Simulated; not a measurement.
A run of the program is set up as follows.

File input:

```
crystal:
  lattice:
    - [0.0, 2.647993, 2.647993]
    - [2.647993, 0.0, 2.647993]
    - [2.647993, 2.647993, 0.0]
  atoms:
    - { symbol: "Y", position: [0.0, 0.0, 0.0] }
    - { symbol: "N", position: [0.25, 0.25, 0.25] }
hamiltonian:
  xc: hse06
  pseudopotentials: { kind: paw }
kpoints:
  mp_grid: { grid: [5, 5, 5] }
  band_path:
    path:
      - [[0.0, 0.0, 0.0], [0.5, 0.0, 0.5], [0.5, 0.25, 0.75], [0.375, 0.375, 0.75], [0.0, 0.0, 0.0], [0.5, 0.5, 0.5], [0.625, 0.25, 0.625], [0.5, 0.25, 0.75], [0.5, 0.5, 0.5], [0.375, 0.375, 0.75]]
      - [[0.625, 0.25, 0.625], [0.5, 0.0, 0.5]]
    npoints: 4
scf:
  occupations: { method: fermi_dirac, width: 0.05 }
  n_extra_bands: 6
output:
  forces: true
  stress: true
  eigenvalues: true
  fatbands: false
```

(1) Estimate the band gap along the path.

(2) Predict the band gap on the k mesh.

(3) Predict the pressure.

## Answers

(1) 3.01 eV, indirect (least direct gap 3.24 eV).

(2) 3.23 eV, indirect (least direct gap 3.55 eV).

(3) -2.8 GPa.

Caveat: the k mesh misses the band edges, so the gap on the mesh is wider than the one along the path; the PAW data sets come from PBE, with cores solved anew for the run's functional, which leaves a small shift of forces and pressure; the thresholds are loose for stress.

The HSE06 band structure behind this (2 atoms in its input) needed 29 s (wall time) on one NVIDIA H100 GPU, with 2 threads of AMD EPYC 7R13 (Zen 3). The host was shared, so the time is rough. The program was a development build.
